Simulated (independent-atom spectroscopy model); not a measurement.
Electron backscattering and penetration of SrSeO₃

Material: SrSeO₃, density 4.661 g/cm³ (from a cell in the Crystallography Open Database). Simulated by single-scattering Monte Carlo in a thick homogeneous target (6000 tracks per energy, so values carry statistical noise): Dirac partial-wave elastic cross sections of free atoms and continuous slowing down by the Joy-Luo formula, without straggling or secondary electrons. Tracks are followed down to 3 % of the beam energy or 100 eV, whichever is larger.

Beam tilt 45° from the normal.

| beam (keV) | backscatter coefficient | mean exit energy / beam energy | depth holding 99 % of tracks (nm) | median deposition depth (nm) | radius holding 90 % of exits (nm) |
| --- | --- | --- | --- | --- | --- |
| 2 | 0.36 | 0.69 | 49 | 13 | 30 |
| 20 | 0.40 | 0.73 | 1900 | 530 | 1200 |
| 30 | 0.41 | 0.73 | 3700 | 1100 | 2300 |

Run: 1.6 s of CPU time on 1 thread of Intel(R) Xeon(R) Processor @ 2.60GHz (shared host), peak memory 0.87 GiB.
